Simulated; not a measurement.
**A family in space group Fm-3m**

The calculation used DFT, PBE, all-electron LAPW, scalar-relativistic.

All cells have space group Fm-3m and are held fixed (conventional cell and sites). Prototypes and MP cells are computed structures that needn't be known or stable phases of these compounds. Gaps are the smallest over the k mesh and a high-symmetry path; Bader charges come from PAW runs of the same cells. Semilocal functionals give too small gaps and can close them; gaps under 0.4 eV may also close off the mesh.

Spin–orbit coupling is left out, though it moves levels of the heavy atoms by tenths of an eV or more.

In2Au: a = 6.50 Å, b = 6.50 Å, c = 6.50 Å; In 8c (0.250 0.750 0.750), Au 4a (0.000 0.000 0.000); 10×10×10 mesh, smearing 0.05 eV, COD 9009001, reported
Ga2Au: a = 6.06 Å, b = 6.06 Å, c = 6.06 Å; Ga 8c (0.250 0.750 0.750), Au 4a (0.000 0.000 0.000); 9×9×9 mesh, smearing 0.08 eV, COD 9009000, reported
Mg2Sn: a = 6.76 Å, b = 6.76 Å, c = 6.76 Å; Mg 8c (0.250 0.750 0.750), Sn 4a (0.000 0.000 0.000); 11×11×11 mesh, smearing 0.08 eV, COD 1537878, reported
Al2Pt: a = 5.91 Å, b = 5.91 Å, c = 5.91 Å; Al 8c (0.250 0.750 0.750), Pt 4a (0.000 0.000 0.000); 10×10×10 mesh, smearing 0.05 eV, COD 9009032, reported
Sn2Pt: a = 6.42 Å, b = 6.42 Å, c = 6.42 Å; Sn 8c (0.250 0.750 0.750), Pt 4a (0.000 0.000 0.000); 9×9×9 mesh, smearing 0.05 eV, COD 9009035, reported, may be off
Ga2Pt: a = 5.91 Å, b = 5.91 Å, c = 5.91 Å; Ga 8c (0.250 0.750 0.750), Pt 4a (0.000 0.000 0.000); 12×12×12 mesh, smearing 0.03 eV, COD 9009033, reported

```
compound  P (GPa)  gap (eV)   Bader charges (e)
   In2Au      5.6      none  In +0.54, Au -1.07
   Ga2Au      6.3      none  Ga +0.54, Au -1.09
   Mg2Sn      1.1      none  Mg +1.42, Sn -2.83
   Al2Pt      2.5      none  Al +1.86, Pt -3.73
   Sn2Pt      6.2      none  Sn +0.63, Pt -1.27
```

Question: Predict the row of Ga2Pt (no spin polarisation).

Answer: P (GPa): 6.3, gap (eV): none, Bader charges (e): Ga +0.66, Pt -1.33.

Run times: 12 timed runs behind this (inputs of 3 atoms) needed 21 to 83 s of wall time each (median 34 s), on one thread (processor not recorded). The program was a development build.
